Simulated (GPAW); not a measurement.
The system is ScAs.

```xyz
2
Lattice="0.0000 2.7320 2.7320 2.7320 0.0000 2.7320 2.7320 2.7320 0.0000" Properties=species:S:1:pos:R:3 pbc="T T T"
As    2.7320    2.7320    2.7320
Sc    0.0000    0.0000    0.0000
```

- Program: GPAW 26.7.0
- Task: single point
- Functional: PBE
- Potentials or basis: GPAW PAW data sets (gpaw-data 1.2.1)
- Cutoff: 600 eV
- Basis: pw
- k mesh: 8 × 8 × 8
- Occupations: fermi-dirac, width 0.05 eV
- Spin: no spin polarisation

On this cell: pressure 0.9 GPa; largest force zero by symmetry; band gap on the k mesh none (metal or under the smearing width).

The same run follows on a disturbed copy (atoms moved at random, drawn with an rms of 0.05 Å):

```
As Sc
1.0
     0.00000    2.73200    2.73200
     2.73200    0.00000    2.73200
     2.73200    2.73200    0.00000
As Sc
1 1
Direct
  0.48742 0.50239 0.50138
  0.01640 0.99181 0.99242
```

Question: What does the disturbed cell give?

Answer: The energy (extrapolated to zero smearing) moves by +12.2 meV/atom; pressure 1.2 GPa; largest force 0.531 eV/Å; band gap on the k mesh none (metal or under the smearing width).

Forces on the atoms (eV/Å):
```
As  -0.310  0.317  0.291
Sc   0.310 -0.318 -0.291
```

Stress tensor (GPa, compression positive):
```
 1.25  0.16  0.14
 0.16  1.26 -0.15
 0.14 -0.15  1.21
```

Of two timed runs behind this (PBE single point; inputs of 2 atoms), the shorter took 14 s of wall time and the longer 91 s, on one thread of Intel Xeon 6975P-C (Granite Rapids). The hosts were shared with other jobs.
